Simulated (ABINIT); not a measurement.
An input for ABINIT 10.8.3 (patched build) (SiO2):

The input run.abi:

```
# Pseudopotentials
pp_dirpath "./"
pseudos "Si.GGA_PBE-JTH.xml, O.GGA_PBE-JTH.xml"

# Structure
acell 4.233169 4.233169 2.693495 Angstrom
rprim
     1.0000000000     0.0000000000     0.0000000000
     0.0000000000     1.0000000000     0.0000000000
     0.0000000000     0.0000000000     1.0000000000
ntypat 2
znucl 14 8
natom 7
typat 1 1 2 2 2 2
xred
     0.0000000000     0.0000000000     0.0000000000
     0.5000000000     0.5000000000     0.5000000000
     0.8068390000     0.1931610000     0.5000000000
     0.3068390000     0.3068390000     0.0000000000
     0.1931610000     0.8068390000     0.5000000000
     0.6931610000     0.6931610000     0.0000000000

# Plane-wave basis
ecut 23.0
pawecutdg 45.0
pawxcdev 0

# k points
kptopt 1
ngkpt 5 5 8
nshiftk 1
shiftk 0.0 0.0 0.0

# Exchange and correlation
ixc 11

# Bands and occupations
nband 20
occopt 3
tsmear 0.05 eV

# SCF cycle
nstep 80
tolvrs 1.0e-9

# Output
iomode 3
prtwf 0
prtden 0
prteig 0
prtebands 0
enunit 1
prtvol 2
```

Potentials or basis: JTH PAW PBE v2.0.

Command:

```bash
$ abinit run.abi > log 2>&1
```

Question: How does this run end?

Answer: The run stopped without a result. It printed:

run.abo:

```text
.Version 10.8.3 of ABINIT

--- !ERROR
message: |
    An error occurred reading data for keyword ` TYPAT`,
    looking for 7 elements.
    There is a problem with the input string:

     XRED 0.0000000000 0.0000000000 0.0000000000 0.5000000000 0.5000000000 0.5000000000 0.8068390000 0.1931610000 0.5000000000 0.3068390000 0.3068390000 0.0000000000 0.1931610000 0.8068390000 0.5000000000 0.6931610000 0.6931610000 0.0000000000 ECUT 23.0 PAWECUTDG 45.0 PAWXCDEV 0 KPTOPT 1 NGKPT 5 5 8 NSHIFTK 1 SHIFTK 0.0 0.0 0.0 IXC 11 NBAND 20 OCCOPT 3 TSMEAR 0.05 EV NSTEP 80 TOLVRS 1.0E-9 IOMODE 3 PRTWF 0 PRTDEN 0 PRTEIG 0 PRTEBANDS 0 ENUNIT 1 PRTVOL 2

    Maybe a disagreement between the declared dimension of the array,
    and the number of items provided.
    Action: check the documentation, correct your input file and especially the keyword:  TYPAT
...
```

Timing: the PBE single point behind this (6 atoms in its input) lasted 0.22 s of wall time on one thread of Intel Xeon Platinum 8488C (Sapphire Rapids). The host was shared with other jobs.
